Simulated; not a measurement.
# Relaxation: FeCO₃

input.yaml:

```yaml
crystal:
  lattice:
    - [2.3615515, 1.36344155, 5.12007048]
    - [-2.3615515, 1.36344155, 5.12007048]
    - [0.0, -2.72688311, 5.12007048]
  atoms:
    - { symbol: Fe, position: [0.0, 0.0, 0.0], spin: 0.48 }
    - { symbol: Fe, position: [0.5, 0.5, 0.5], spin: -0.48 }
    - { symbol: C, position: [0.25, 0.25, 0.25] }
    - { symbol: C, position: [0.75, 0.75, 0.75] }
    - { symbol: O, position: [0.523, 0.977, 0.25] }
    - { symbol: O, position: [0.25, 0.523, 0.977] }
    - { symbol: O, position: [0.977, 0.25, 0.523] }
    - { symbol: O, position: [0.477, 0.023, 0.75] }
    - { symbol: O, position: [0.75, 0.477, 0.023] }
    - { symbol: O, position: [0.023, 0.75, 0.477] }
  symmetry: { detect: false, time_reversal: true }
kpoints:
  mp_grid: { grid: [5, 5, 5], shift: [0, 0, 0] }
magnetization:
  spin_polarized: true
scf:
  occupations: { method: fermi_dirac }
  lower_state_search: "off"
hamiltonian:
  pseudopotentials: { kind: paw }
  xc: pbe
  hubbard:
    projectors: all-electron-ortho-atomic
    sites: [{ species: Fe, l: d, u_eff: 5.0 }]
basis:
  ecutwfc: 420
  fft_grid_basis: typed
relax:
  max_steps: 40
  cell: { p_target: 0.0 }
output:
  forces: true
  stress: true
  eigenvalues: true
  bader: true
  populations: true
  elf: true
  write_potential: true
  volumetric_format: npy
  dos:
    e_range: [-12, 8]
    de: 0.05
    projected: { site_lists: { C: [C], Fe: [Fe], O: [O] } }
  write_density: true
checkpoint:
  read: saved_state
```

The command:

```bash
dft run input.yaml --threads 2 --pin off --max-ram 4096MiB --backend cpu --events-out ev --progress --plain --runs-dir out
```

Origin of the cell: a database entry, scaled a little.

The smearing width isn't typed, so it takes its default of 0.1 eV.

The saved state is a converged single point of the same cell, with its larger moments on Fe1 up, Fe2 down.

The program first moved the atoms by about 0.01 Å at random, to leave a saddle point that the symmetry would hold.

Excerpt of the output:

```
Fe: projections on atomic orbitals take those of the free atom [Ne] 3s2 3p6 3d6 4s2, of charge +0.00 (hamiltonian.pseudopotentials.projection_atoms); the dataset's partial waves leave at most […]
C: projections on atomic orbitals take those of the free atom [He] 2s2 2p2, of charge +0.00 (hamiltonian.pseudopotentials.projection_atoms); the dataset's partial waves leave at most 3.7e-9 o […]
O: projections on atomic orbitals take those of the free atom [He] 2s2 2p4, of charge +0.00 (hamiltonian.pseudopotentials.projection_atoms); the dataset's partial waves leave at most 1.9e-8 o […]
the start keeps a symmetry that the run doesn't impose, so 10 atoms are moved at random by 1.00e-2 Å, to let the relaxation leave a saddle point. relax.escape_saddle: false keeps them in place
Pseudopotentials: kind: paw
Pseudopotential: Fe, paw, valence charge 16, recommended cutoff 420 eV (normal), Fe.paw
Pseudopotential: C, paw, valence charge 4, recommended cutoff 420 eV (normal), C.paw
Pseudopotential: O, paw, valence charge 6, recommended cutoff 420 eV (normal), O.paw
Functional definition: PBE
  exchange = pbe_x(kappa = kappa, mu = beta*pi^2/3)
  correlation = pbe_c(beta = beta)
[… 13 lines left out …]
Starting moments: Σ|m| = 0.96 μB on 2 of 10 sites; this step starts from the density that it was given
Functional: x = pbe(κ = 0.804, μ = 0.219515), c = pbe(β = 0.066725)
SCF iter   1: F=—  HF=-12861.821026 eV  Δρ=1.68e-2  dr2=2.93e-2  dr2_m=1.50e-1  M=0.000 μB ∫|m|=7.762 μB
SCF iter   2: F=—  HF=-12862.162908 eV  Δρ=1.18e-2  dr2=1.44e-2  dr2_m=7.35e-2  M=-0.000 μB ∫|m|=7.766 μB
SCF iter   3: F=—  HF=-12862.543262 eV  Δρ=6.65e-3  dr2=4.50e-4  dr2_m=3.86e-2  M=-0.000 μB ∫|m|=7.767 μB
SCF iter   4: F=—  HF=-12862.702326 eV  Δρ=4.64e-3  dr2=8.34e-5  dr2_m=1.94e-2  M=-0.000 μB ∫|m|=7.768 μB
SCF iter   5: F=—  HF=-12862.790599 eV  Δρ=3.25e-3  dr2=2.03e-5  dr2_m=9.59e-3  M=0.000 μB ∫|m|=7.769 μB
SCF iter   6: F=—  HF=-12862.838029 eV  Δρ=2.29e-3  dr2=1.34e-5  dr2_m=4.73e-3  M=0.000 μB ∫|m|=7.769 μB
SCF iter   7: F=—  HF=-12862.888370 eV  Δρ=7.05e-5  dr2=9.25e-6  dr2_m=1.32e-6  M=0.000 μB ∫|m|=7.771 μB
SCF iter   8: F=—  HF=-12862.888383 eV  Δρ=2.78e-5  dr2=8.76e-7  dr2_m=4.73e-7  M=0.000 μB ∫|m|=7.771 μB
SCF iter   9: F=—  HF=-12862.888388 eV  Δρ=1.20e-5  dr2=1.72e-7  dr2_m=6.58e-8  M=0.000 μB ∫|m|=7.771 μB
SCF iter  10: F=-12862.888389 eV  HF=-12862.888389 eV  Δρ=6.21e-6  dr2=4.02e-8  dr2_m=1.17e-8  M=0.000 μB ∫|m|=7.771 μB
relax step   1: F+E_penalty+E_count = -12862.882170 eV  Δ(F+E_penalty+E_count) = +0.000e0 eV  max|allowed force component| = 4.548e-1 eV/Å  Δτ_max = 0.0000 Å  P = +3.682 GPa  Ω = 98.915 Å³  ( […]
relax step   2: F+E_penalty+E_count = -12862.919133 eV  Δ(F+E_penalty+E_count) = -3.696e-2 eV  max|allowed force component| = 2.439e-1 eV/Å  Δτ_max = 0.0137 Å  P = +1.067 GPa  Ω = 101.392 Å³ […]
relax step   3: F+E_penalty+E_count = -12862.914179 eV  Δ(F+E_penalty+E_count) = +4.954e-3 eV  max|allowed force component| = 4.103e-1 eV/Å  Δτ_max = 0.0196 Å  P = -0.362 GPa  Ω = 102.745 Å³ […]
relax step   4: F+E_penalty+E_count = -12862.921954 eV  Δ(F+E_penalty+E_count) = -7.775e-3 eV  max|allowed force component| = 7.837e-2 eV/Å  Δτ_max = 0.0141 Å  P = -0.155 GPa  Ω = 102.535 Å³ […]
relax step   5: F+E_penalty+E_count = -12862.923713 eV  Δ(F+E_penalty+E_count) = -1.759e-3 eV  max|allowed force component| = 8.250e-2 eV/Å  Δτ_max = 0.0081 Å  P = +0.034 GPa  Ω = 102.410 Å³ […]
relax step   6: F+E_penalty+E_count = -12862.924013 eV  Δ(F+E_penalty+E_count) = -2.998e-4 eV  max|allowed force component| = 6.416e-2 eV/Å  Δτ_max = 0.0049 Å  P = +0.030 GPa  Ω = 102.412 Å³ […]
relax step   7: F+E_penalty+E_count = -12862.924001 eV  Δ(F+E_penalty+E_count) = +1.238e-5 eV  max|allowed force component| = 2.931e-2 eV/Å  Δτ_max = 0.0018 Å  P = -0.001 GPa  Ω = 102.436 Å³ […]
relax step   8: F+E_penalty+E_count = -12862.924052 eV  Δ(F+E_penalty+E_count) = -5.078e-5 eV  max|allowed force component| = 1.676e-2 eV/Å  Δτ_max = 0.0016 Å  P = -0.004 GPa  Ω = 102.443 Å³ […]
relax step   9: F+E_penalty+E_count = -12862.923507 eV  Δ(F+E_penalty+E_count) = +5.447e-4 eV  max|allowed force component| = 6.921e-2 eV/Å  Δτ_max = 0.0080 Å  P = -0.011 GPa  Ω = 102.494 Å³ […]
relax step  10: F+E_penalty+E_count = -12862.924079 eV  Δ(F+E_penalty+E_count) = -2.750e-5 eV  max|allowed force component| = 1.424e-2 eV/Å  Δτ_max = 0.0027 Å  P = -0.003 GPa  Ω = 102.454 Å³ […]
relax step  11: F+E_penalty+E_count = -12862.924052 eV  Δ(F+E_penalty+E_count) = +2.747e-5 eV  max|allowed force component| = 9.766e-3 eV/Å  Δτ_max = 0.0007 Å  P = -0.010 GPa  Ω = 102.462 Å³ […]
relax step  12: F+E_penalty+E_count = -12862.946781 eV  Δ(F+E_penalty+E_count) = -2.273e-2 eV  max|allowed force component| = 1.089e-2 eV/Å  Δτ_max = 0.0000 Å  P = +0.346 GPa  Ω = 102.462 Å³  stress off target by 5.48e-1 GPa […]
relax step  13: F+E_penalty+E_count = -12862.940921 eV  Δ(F+E_penalty+E_count) = +5.860e-3 eV  max|allowed force component| = 4.381e-2 eV/Å  Δτ_max = 0.0042 Å  P = -0.480 GPa  Ω = 103.446 Å³ […]
relax step  14: F+E_penalty+E_count = -12862.945426 eV  Δ(F+E_penalty+E_count) = +1.354e-3 eV  max|allowed force component| = 4.192e-2 eV/Å  Δτ_max = 0.0041 Å  P = -0.092 GPa  Ω = 102.828 Å³ […]
relax step  15: F+E_penalty+E_count = -12862.945050 eV  Δ(F+E_penalty+E_count) = +3.762e-4 eV  max|allowed force component| = 2.681e-2 eV/Å  Δτ_max = 0.0011 Å  P = +0.078 GPa  Ω = 102.899 Å³ […]
relax step  16: F+E_penalty+E_count = -12862.945144 eV  Δ(F+E_penalty+E_count) = -9.392e-5 eV  max|allowed force component| = 4.931e-3 eV/Å  Δτ_max = 0.0015 Å  P = -0.015 GPa  Ω = 102.894 Å³ […]
relax step  17: F+E_penalty+E_count = -12862.945160 eV  Δ(F+E_penalty+E_count) = -1.569e-5 eV  max|allowed force component| = 1.634e-3 eV/Å  Δτ_max = 0.0008 Å  P = -0.005 GPa  Ω = 102.891 Å³ […]
relax step  18: F+E_penalty+E_count = -12862.947994 eV  Δ(F+E_penalty+E_count) = -2.835e-3 eV  max|allowed force component| = 1.616e-3 eV/Å  Δτ_max = 0.0000 Å  P = +0.014 GPa  Ω = 102.891 Å³  stress off target by 4.11e-2 GPa […]
SCF 19 converged in 6 iterations: F = -12862.947994 eV  dr2 = 3.59e-11
basis re-selected at this cell: Δ(F+E_penalty+E_count) = -2.835e-3 eV, ΔP = +0.019 GPa vs the last step (what re-selecting the basis moved, of the pressure what is left beyond the Pulay corre […]
SCF converged after 6 iterations
Magnetization: 0.0000 μB (38.0000 up, 38.0000 down)
Absolute magnetization: 7.7916 μB (∫|ρ↑−ρ↓|, with the PAW one-centre terms)
Spin contamination: 4.0005 ħ² per cell (⟨S²⟩ above its minimum at these occupations)
Per-site moments (μB) at R_I (Å): [(3.509303, 0.889435), (-3.510630, 0.890288), (-1.083e-6, 0.533749), (-2.929e-7, 0.533748), (0.001239, 0.533910), (-2.589e-5, 0.534463), (-0.001194, 0.533749 […]
Free energy (F): -12862.947994 eV
Harris-Foulkes:  -12862.947994 eV  (|F-HF|=9.09e-11)
Internal energy: -12862.947994 eV  (E = F + TS)
E sigma→0 (E₀):  -12862.947994 eV
Fermi energy:    8.645818 eV
--- Per-component energies (eV) ---
  E_band       = -897.897243
  E_kinetic    = 1906.200210
  E_local      = -8177.002079  (includes V_loc(G=0)·N_el)
  E_nonlocal   = 811.146198
  E_hartree    = 3202.122325
  E_xc         = -760.031855
  E_vxc        = -967.924541  (∫ρ·V_xc dr)
  E_hubbard    = 1.070993  (on-site DFT+U / exact-exchange correction)
  E_vhub       = -28.783456  (the Hubbard potential's part of the band-sum identity)
  E_paw        = -3894.608512  (= ΣΔE_a)
  E_vpaw       = -845.795440  (= ΣTr[D̂ρ^β])
  E_aug_tail   = 0.016979  (compensation charges beyond the density's cutoff)
  E_ewald      = -5951.862254
  E_smearing   = -0.000000  (= −TS)
  Σ components = -12862.947994   (vs F -12862.947994, Δ=0.00e0)
--- Forces (eV/Å), atoms counted from 1 ---
  atom   1  Fe    -0.000058     0.000114    -0.000030
  atom   2  Fe    -0.000087    -0.000092     0.000007
  atom   3  C     -0.000586    -0.000788    -0.001616
  atom   4  C      0.000789     0.000315     0.000123
  atom   5  O     -0.000066     0.000013     0.000896
  atom   6  O     -0.000493     0.001081     0.000314
  atom   7  O      0.000267     0.000419    -0.000155
  atom   8  O      0.000340     0.000493    -0.000239
  atom   9  O      0.000517    -0.001329     0.000198
  atom  10  O     -0.000622    -0.000226     0.000502
  max |Σ_I F_I| component: 1.18e-8 eV/Å
--- Stress (GPa, compression-positive) ---
       -0.006757      -0.014874      -0.003054
       -0.014866       0.007110      -0.002193
       -0.003062      -0.002192       0.040871
  P = ⅓ Tr σ = 0.0137 GPa (0.137 kbar)
Occupation matrices written to <dir>
--- Relaxed structure (16 steps of the walk, 14 accepted, 2 SCFs on fresh bases) ---
  F+E_penalty+E_count = -12862.947994 eV   max|allowed force component| = 1.616e-3 eV/Å   (the final SCF, on the basis selected at the relaxed cell)
  cell:  # Å, volume = 102.8912 Å³
    - [2.359057, 1.360120, 5.230905]
    - [-2.384288, 1.400975, 5.231663]
    - [0.022766, -2.765951, 5.232577]
  atoms:
    - { symbol: Fe, position: [0.000430, 0.000785, -0.000711] }
    - { symbol: Fe, position: [0.500438, 0.500786, 0.499280] }
    - { symbol: C, position: [0.250584, 0.253792, 0.246140] }
    - { symbol: C, position: [0.750281, 0.747793, 0.752427] }
    - { symbol: O, position: [0.525478, 0.982916, 0.244098] }
    - { symbol: O, position: [0.250667, 0.522951, 0.976806] }
    - { symbol: O, position: [0.975728, 0.255760, 0.517109] }
    - { symbol: O, position: [0.475379, 0.018660, 0.754468] }
    - { symbol: O, position: [0.750194, 0.478629, 0.021757] }
    - { symbol: O, position: [0.025139, 0.745817, 0.481460] }
--- Löwdin populations: 10 sites ---
  site symbol       q [e]    m [muB]
     0     Fe     14.6371     3.7792
     1     Fe     14.6370    -3.7793
     2      C      3.2810    -0.0000
     3      C      3.2810    -0.0000
     4      O      6.6020     0.0055
     5      O      6.6015    -0.0002
     6      O      6.6014    -0.0053
     7      O      6.6020     0.0055
     8      O      6.6015    -0.0002
     9      O      6.6014    -0.0053
  spilling = 0.007292 (of n_electrons = 76.000000)
--- Bader charges: 10 sites ---
  site symbol  charge [e]  shift [e]    m [muB]
     0     Fe      1.5203     0.0022     3.7517
     1     Fe      1.5204     0.0022    -3.7517
     2      C      2.2029     0.0107     0.0000
     3      C      2.2029     0.0107     0.0000
     4      O     -1.2420     0.0043     0.0098
     5      O     -1.2392     0.0043    -0.0003
     6      O     -1.2420     0.0043    -0.0095
     7      O     -1.2420     0.0043     0.0098
     8      O     -1.2392     0.0043    -0.0003
     9      O     -1.2420     0.0043    -0.0095
  estimated error of the sums over rays = 3.7e-4 e
```

The starting structure.

Space group R-3c (No. 167); the run's cell has a = 5.801 Å, b = 5.801 Å, c = 5.801 Å, α = 48.05°, β = 48.05°, γ = 48.05°. Shortest distances: C–O 1.29 Å, Fe–O 2.16 Å, O–O 2.23 Å, C–Fe 3.01 Å.

The relaxed structure.

Space group C2/c (No. 15); the run's cell has a = 5.897 Å, b = 5.918 Å, c = 5.919 Å, α = 47.98°, β = 47.32°, γ = 47.34°. Shortest distances: C–O 1.29 Å, Fe–O 2.16 Å, O–O 2.24 Å, C–Fe 3.02 Å.

```yaml
Free_energy_lowered_by: 6.6 meV/atom
Volume_change: 4.02 %
Final_pressure: 0.01 GPa
Relaxation_steps_listed: 18
Site_moments_at_the_end_small_spheres_which_read_low: Fe1 +3.5, Fe2 -3.5 μB
Total_moment: 0.00 μB
```

Caveats: the magnetic state was chosen at the start cell and may not be the lowest after relaxing; the program displaced the start to leave a saddle point.

Time: 34 min on 2 threads of Arm Neoverse V2, on a shared host, peak memory 0.84 GiB, from a saved density.
